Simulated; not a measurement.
Runs of the program on AsP. Symmetry: R3m, No. 160, trigonal system. Conventional cell: a = 3.685 Å, b = 3.685 Å, c = 9.979 Å, α = 90.00°, β = 90.00°, γ = 120.00°. As (site symmetry 3m) has 3 P at 2.45 Å as nearest neighbours. P (site symmetry 3m) is surrounded by 3 As at 2.45 Å. The cell comes from a database or a generator and needn't be the stable form of this composition.

```csv
level,gap on the mesh (eV),pressure (GPa),relaxed volume (Å³/atom)
r2SCAN+D3(BJ)-ATM,none,0.0,(a)
r2SCAN,none,0.0,(b)
r2SCAN+rVV10,none,0.0,19.10
r2SCAN+D3(BJ),none,0.0,18.83
r2SCAN+D4,none,0.0,19.03
```

Alike in all rows: task relaxation of cell and atoms; potentials or basis built-in PAW; no spin polarisation; cell relaxed; k mesh 9 × 9 × 9; cutoff (eV) 500; smearing fermi-dirac 0.05 eV.

**Question.** Fill in the values left out.

**Answer.** (a) 19.00; (b) 19.83.

Caveats: the plane-wave basis is chosen anew once the cell has moved, so the energies of steps on either side of that aren't comparable; the PAW data sets come from PBE, with cores solved anew for the run's functional, which leaves a small shift of forces and pressure; pairwise dispersion overbinds metals, which lowers pressure and volume (some runs); the dispersion damping was fitted for another functional or another form of the correction (some runs).

A k mesh can miss the band edges, and the runs leave out spin-orbit coupling on As.

A gap of «none» marks a metal or a gap under the smearing width.

Run times: 5 timed runs behind this (inputs of 2 atoms) took 32 to 49 s of wall time each (median 33 s), on 2 threads of Arm Neoverse V2. Among them: r2SCAN+D3(BJ) cell relaxation, 32 s; r2SCAN+D4 cell relaxation, 33 s; r2SCAN cell relaxation, 46 s. Each time covers all that its run computed. The hosts were shared, and the program was a development build.
